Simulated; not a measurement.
Notes on Mg$_{2}$H$_{4}$Ru

```yaml
crystal:
  lattice:
    - [3.48130, 4.17996, 0.00000]
    - [3.48130, -4.17996, 0.00000]
    - [0.00000, 0.00000, -4.79422]
  atoms:
    - { symbol: H, position: [0.27700, 0.72300, 0.51500] }
    - { symbol: H, position: [0.72300, 0.27700, 0.01500] }
    - { symbol: H, position: [0.72300, 0.27700, 0.48500] }
    - { symbol: H, position: [0.27700, 0.72300, 0.98500] }
    - { symbol: Ru, position: [0.13500, 0.86500, 0.75000] }
    - { symbol: Ru, position: [0.86500, 0.13500, 0.25000] }
    - { symbol: H, position: [0.87790, 0.65410, 0.75000] }
    - { symbol: H, position: [0.12210, 0.34590, 0.25000] }
    - { symbol: H, position: [0.65410, 0.87790, 0.25000] }
    - { symbol: H, position: [0.34590, 0.12210, 0.75000] }
    - { symbol: Mg, position: [0.64900, 0.93100, 0.75000] }
    - { symbol: Mg, position: [0.35100, 0.06900, 0.25000] }
    - { symbol: Mg, position: [0.93100, 0.64900, 0.25000] }
    - { symbol: Mg, position: [0.06900, 0.35100, 0.75000] }
```

Single point with r2SCAN, no spin polarisation. Cutoff 500 eV, PAW datasets, 5×5×6 Γ-centred k mesh, gaussian filling (width 0.1058 eV).

Question: Is it stable against the elements?

Answer: -0.39 eV an atom against the elements' usual phases (free molecules for gases, crystals otherwise, with no correction for O₂ or N₂), so it is bound against them; other compounds may still compete. Relaxing would lower it.

Question: Which element gives electrons and which takes them?

Answer: Bader charges in e: Mg +1.64, H -0.60 to -0.51, Ru -1.08. In the mean Mg gives up most and Ru takes most.

Question: Where is the largest force?

Answer: The largest is on Ru6 (and as large on other atoms): 0.66 eV/Å, components (0.00, 0.66, 0.00). It makes 136° with the line to a nearest neighbour, H2 at 1.64 Å, pointing away from it.

Question: Describe some of the short contacts.

Answer: H–Ru at 1.64 Å: least valence density 0.83 e/Å³ and ELF 0.35 there. Mg–H at 2.10 Å: least valence density 0.17 e/Å³ and ELF 0.07 there, a closed-shell (ionic or weak) contact. Both are smooth PAW fields, read partly inside the augmentation spheres.

Question: What does the stress say?

Answer: The pressure is 2.1 GPa (compression positive), so with the atoms held at these fractions the cell would first expand. The principal stresses 0.6, 0.7, 4.8 GPa differ, so its shape would change too.

Question: Metal or insulator? Give the gap.

Answer: The gap is 1.14 eV, indirect (the least direct gap found is 2.27 eV). A semilocal functional usually gives too small a gap.

Origin: a database entry at a rescaled volume. Caveats: the mesh misses a band edge that the path finds.

The run behind this (14 atoms in its input) took 1.8 min of wall time on one thread (processor not recorded). The program was a development build.
